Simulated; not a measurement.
Crystal: Gd3SnC.

```
Gd Sn C
1.0
     4.94748    0.00000    0.00000
     0.00000    4.94748    0.00000
     0.00000    0.00000    4.94748
Gd Sn C
3 1 1
Cartesian
  0.0000 0.0000 2.4737
  0.0000 2.4737 0.0000
  2.4737 0.0000 0.0000
  2.4737 2.4737 2.4737
  0.0000 0.0000 0.0000
```

The cell comes from a database or a generator and needn't be the stable form of this composition.

```yaml
Program: an electronic-structure code
Task: single point
Functional: PBE
Potentials_or_basis: built-in PAW
Cutoff: "420 eV (not typed: the program's choice for these potentials)"
k_mesh: 6 × 6 × 6
Occupations: fermi-dirac, width 0.05 eV
Spin: collinear spin, ferromagnetic start
Starting_moments: "[7.0, 7.0, 7.0, 0.0, 0.0] μB"
```

On this cell: pressure 0.1 GPa; largest force zero by symmetry; net moment 21.57 μB per cell; site moments Gd +6.90; Sn -0.10; C -0.15 μB; band gap on the k mesh none (metal or under the smearing width).

The same run follows on a disturbed copy (atoms moved at random, drawn with an rms of 0.05 Å):

```xyz
5
Lattice="4.9475 0.0000 0.0000 0.0000 4.9475 0.0000 0.0000 0.0000 4.9475" Properties=species:S:1:pos:R:3 pbc="T T T"
Gd   -0.0058    0.0019    2.5101
Gd    0.0051    2.4953   -0.0346
Gd    2.4994   -0.0247   -0.0338
Sn    2.4837    2.4827    2.4471
C     0.0189   -0.0369    0.0406
```

Task: What does the disturbed cell give?

Result: The energy (extrapolated to zero smearing) moves by +6.9 meV/atom; pressure 0.2 GPa; largest force 0.470 eV/Å; net moment 21.57 μB per cell; site moments Gd +6.90, +6.88; Sn -0.10; C -0.15 μB; band gap on the k mesh none (metal or under the smearing width).

Forces in eV/Å, atoms in the order of the input:
```
Gd   0.125  0.041 -0.451
Gd   0.073 -0.372  0.264
Gd  -0.186  0.167  0.262
Sn  -0.002 -0.066  0.076
C   -0.010  0.230 -0.151
```

Stress tensor (GPa, compression positive):
```
 0.13 -0.01 -0.02
-0.01  0.27 -0.02
-0.02 -0.02  0.09
```

Caveats: spin-orbit coupling is left out, which moves the levels of the heavy elements; without U or exact exchange the f levels are misplaced, which can close gaps and shift moments and volumes.

Timing: of two timed runs behind this (PBE single point; inputs of 5 atoms), the shorter took 18 s of wall time and the longer 2.6 min, on 2 threads of Arm Neoverse V2. Launch command: `dft run input.yaml --threads 2 --pin off --max-ram 5120MiB --backend cpu --events-out ev --progress --plain --runs-dir out`. The hosts were shared with other jobs. The program was a development build.
